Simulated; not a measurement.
The system is CuF2.

```
Cu F
1.0
     3.32000    0.00000    0.00000
     0.00000    4.54000    0.00000
    -2.78687    0.00000    4.55893
Cu F
2 4
Direct
  0.00000 0.50000 0.50000
  0.00000 0.00000 0.00000
  0.25600 0.20000 0.80000
  0.74400 0.70000 0.70000
  0.74400 0.80000 0.20000
  0.25600 0.30000 0.30000
```

Base run:

- Program: an electronic-structure code
- Functional: PBEsol
- Potentials or basis: built-in PAW
- Cutoff: 420 eV
- Density cutoff: 1680 eV
- k mesh: 9 × 6 × 6
- Occupations: fermi-dirac, width 0.05 eV
- Spin: no spin polarisation
- Hubbard terms: Cu d U = 5 eV

Its results: band gap on the k mesh none (metal or under the smearing width); pressure -0.3 GPa; largest force 0.270 eV/Å.

Question: After a change of settings the same cell gave: band gap on the k mesh none (metal or under the smearing width); pressure 0.4 GPa; largest force 0.245 eV/Å. Which change was it?
A. hubbard terms from Cu d U = 5 eV to Cu d U = 8 eV
B. k mesh from 9 × 6 × 6 to 8 × 6 × 6; hubbard terms from Cu d U = 5 eV to none; hubbard projectors from ortho-atomic (the default) to none
C. functional from PBEsol to r2SCAN; cutoff from 420 eV to 500 eV; density cutoff from 1680 eV to 2000 eV; hubbard terms from Cu d U = 5 eV to none; hubbard projectors from ortho-atomic (the default) to none
D. hubbard terms from Cu d U = 5 eV to Cu d U = 1 eV

Answer: A.

Caveats: the run has no spin polarisation; U without spin polarisation on a metal has little footing; the PAW data sets come from PBE, with cores solved anew for the run's functional, which leaves a small shift of forces and pressure.

Not every run made on this cell is shown here.

Timing: 11 timed runs behind this (inputs of 6 atoms) took 5.7 to 73 s of wall time each (median 7.1 s), on 2 threads of AMD EPYC 9R45 (Zen 5) or Arm Neoverse N1. Of these: PBEsol band structure, 5.7 s; PBEsol+U band structure (7 runs), 6.7 to 8.1 s each; r2SCAN band structure, 73 s. The times give a sense of scale, and aren't a controlled comparison. The hosts were shared, and the program was a development build.
